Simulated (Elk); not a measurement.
## HfB with the speed of light scaled

```xyz
2
Lattice="0.0000 2.3100 2.3100 2.3100 0.0000 2.3100 2.3100 2.3100 0.0000" Properties=species:S:1:pos:R:3 pbc="T T T"
Hf    2.3100    2.3100    2.3100
B     0.0000    0.0000    0.0000
```

The cell is entry 1511179 of the Crystallography Open Database, unrelaxed.

Computed with Elk 11.2.3 (with local patches); functional PBE, scalar-relativistic. Settings: a Γ-centred 12×12×12 k mesh, Fermi–Dirac smearing of 0.054 eV, R·Kmax = 7.5, lmax = 8, sphere radii Hf 2.52, B 1.62 bohr, no spin polarisation. Methods: all-electron APW+lo with Dirac cores.

Spin–orbit coupling is left out of the bands (the Dirac cores keep it), which matters for the heavy atoms. Elk's basis wasn't converged run by run.

The speed of light is multiplied by the factor in the first column at a fixed cell: 100 is the non-relativistic limit, and factors under 1 make relativity stronger than in nature. Core levels are depths below the Fermi level (valence top where gapped); d and s states are counted within 12 eV under the Fermi level.

```
c/c0  N(EF), interpolated DOS (states/eV/atom)  Hf 4s (eV)  Hf 4p splitting (eV)  centre of filled d (eV)  filled s in the sphere (e)  sphere electrons − Z, Hf
 0.8                                      0.50       565.8                105.57                    -2.02                        0.35                    -1.934
0.85                                      0.50       544.7                 89.13                    -2.00                        0.32                         ?
   1                                      0.51       504.6                 58.47                    -1.94                        0.28                    -1.924
 1.5                                      0.51       456.8                 22.90                    -1.87                        0.24                    -1.905
 100                                      0.52       425.0                  0.00                    -1.82                           ?                         ?
```

**Question.** Fill in "filled s in the sphere (e)" for the row "100".

**Answer.** 0.21.

**Question.** What belongs in the row "0.85", column "sphere electrons − Z, Hf"?

**Answer.** -1.933.

**Question.** Fill in "sphere electrons − Z, Hf" for the row "100".

**Answer.** -1.884.

**Question.** How does the Hf 4p splitting scale with c?

**Answer.** From c/c0 = 0.8 to 1.5 it falls from 105.57 to 22.90 eV, a power of c^-2.43. First-order theory gives c^−2; the excess comes from higher orders in (Z/c)², which pull the p1/2 state in.

Timing: 5 timed runs behind this (inputs of 2 atoms) needed 49 to 56 s of wall time each (median 52 s), on one thread of Arm Neoverse N1. Launch command: `OMP_NUM_THREADS=1 elk`. The hosts were shared with other jobs.
